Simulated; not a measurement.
# MgRh: pressure against volume

An exercise on one series of results from a longer session: the logs are not shown, and one member is left open.

Program: an electronic-structure code. Level of theory: DFT LDA, scalar-relativistic. These are calculated values, not measurements.

## The starting structure

The structure is cubic, space group Pm-3m (No. 221). Conventional cell: a = 3.099 Å, b = 3.099 Å, c = 3.099 Å, α = 90.00°, β = 90.00°, γ = 90.00°. Around Mg (site symmetry m-3m) lie 8 Rh at 2.68 Å. Around Rh (site symmetry m-3m) lie 8 Mg at 2.68 Å.

Structure file:

```
Mg Rh
1.0
     3.09920    0.00000    0.00000
     0.00000    3.09920    0.00000
     0.00000    0.00000    3.09920
Mg Rh
1 1
Cartesian
  0.0000 0.0000 0.0000
  1.5496 1.5496 1.5496
```

Atoms are numbered in the order of the input: Mg1, Rh2.

Set-up of the first run:

input.yaml

```yaml
crystal:
  lattice:
    - [3.0573137843, 0.0, 0.0]
    - [0.0, 3.0573137843, 0.0]
    - [0.0, 0.0, 3.0573137843]
  atoms:
    - { symbol: Mg, position: [0.0, 0.0, 0.0] }
    - { symbol: Rh, position: [0.5, 0.5, 0.5] }
kpoints:
  mp_grid: { grid: [13, 13, 13] }
  band_path:
    path:
      - [0.0, 0.0, 0.0]
      - [0.0, 0.5, 0.0]
      - [0.5, 0.5, 0.0]
      - [0.0, 0.0, 0.0]
      - [0.5, 0.5, 0.5]
      - [0.0, 0.5, 0.0]
      - [0.5, 0.5, 0.5]
      - [0.5, 0.5, 0.0]
    npoints: 5
scf:
  occupations: { method: fermi_dirac, width: 0.05 }
hamiltonian:
  xc: lda
  pseudopotentials: { kind: all_electron, lapw: { basis_error: 0.00025 } }
output:
  forces: true
  stress: true
  eigenvalues: true
```

Started as:

```sh
$ dft run input.yaml --threads 1 --pin off --max-ram 3072MiB --backend cpu --events-out ev --progress --plain --runs-dir out
```

Among the steps run: Volume × 0.96, LAPW; Volume × 0.96, PAW; Volume × 0.96, crystal datasets; Volume × 0.99, LAPW; Volume × 0.99, PAW; Volume × 0.99, crystal datasets; Volume × 1.02, LAPW; Volume × 1.02, PAW; Volume × 1.02, crystal datasets; Volume × 1.06, LAPW; Volume × 1.06, PAW; Volume × 1.06, crystal datasets.

One of the session's tables, all rows but one given; the rest of the session is left out.

```
          method  volume (Å³/atom)  pressure (GPa)
            LAPW            14.289           -1.25
            LAPW            14.735           -5.10
            LAPW            15.182           -8.34
            LAPW            15.777          -11.86
             PAW            14.289               ?
             PAW            14.735           -5.15
             PAW            15.182           -8.39
             PAW            15.777          -11.90
crystal datasets            14.289           -1.25
crystal datasets            14.735           -5.10
crystal datasets            15.182           -8.34
crystal datasets            15.777          -11.86
```

Q: Estimate the row for PAW, 14.289 from the others.

**Answer.** pressure (GPa): -1.31. In the column «pressure (GPa)» it lies between crystal datasets, 14.735 (-5.10) and LAPW, 14.289 (-1.25).

Limits of these values: Warnings in the runs' records: gradients without spin orbit, crystal datasets made.

Time and hardware: 12 timed runs behind this (inputs of 2 atoms) needed 2 to 11 s of wall time each (median 6.9 s), on one thread of Intel Xeon 6975P-C (Granite Rapids). The hosts were shared, and the program was a development build.
